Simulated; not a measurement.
BaO: frozen-core PAW against all-electron methods

```yaml
crystal:
  lattice:
    - [0.00000, 2.83250, 2.75000]
    - [2.83250, 0.00000, 2.75000]
    - [2.83250, 2.83250, 0.00000]
  atoms:
    - { symbol: Ba, position: [0.00000, 0.00000, 0.00000] }
    - { symbol: O, position: [0.50000, 0.50000, 0.50000] }
```

Atom numbers follow the list: Ba1, O2.

The geometry is COD entry 5910030, unchecked; take it as a test cell. It differs from other determinations. The listed cell was then made from it by scaling, straining or moving an atom.

No spin–orbit coupling, which matters for the heavy atoms here.

Levels of theory: DFT, LDA, PAW with the program's default frozen-core files, scalar-relativistic; DFT, LDA, all-electron LAPW, scalar-relativistic.

For PAW: a Γ-centred 8×8×8 k mesh, Fermi–Dirac smearing of 0.02 eV, cutoff 420 eV, no spin polarisation; the PAW files were made with PBE, and the program remakes their frozen cores for this functional. LAPW targets a basis error of 0.5 meV/atom. The runs share mesh, smearing and spin set-up. Plane-wave (PAW) pressures include the program's estimate of the Pulay term.

Stress and pressure are positive in compression.

The change that made this cell: equal xx and yy strain of +3 %.

PAW results:

```tsv
quantity	PAW
pressure (GPa)	-6.46
stress xx (GPa)	-6.99
stress zz (GPa)	-5.41
band gap (eV)	1.850
```

(1) What does full-potential LAPW give for the same quantities?

## Answers

(1) 
| quantity | LAPW |
| --- | --- |
| pressure (GPa) | -6.45 |
| stress xx (GPa) | -6.98 |
| stress zz (GPa) | -5.39 |
| band gap (eV) | 1.850 |

Time and hardware: of two timed runs behind this (inputs of 2 atoms), the shorter needed 5.6 s of wall time and the longer 7.4 s, on one thread of Intel Xeon 6975P-C (Granite Rapids). Launch command: `dft run input.yaml --threads 1 --pin off --max-ram 3072MiB --backend cpu --events-out ev --progress --plain --runs-dir out`. The hosts were shared, so the times are rough. The program was a development build.
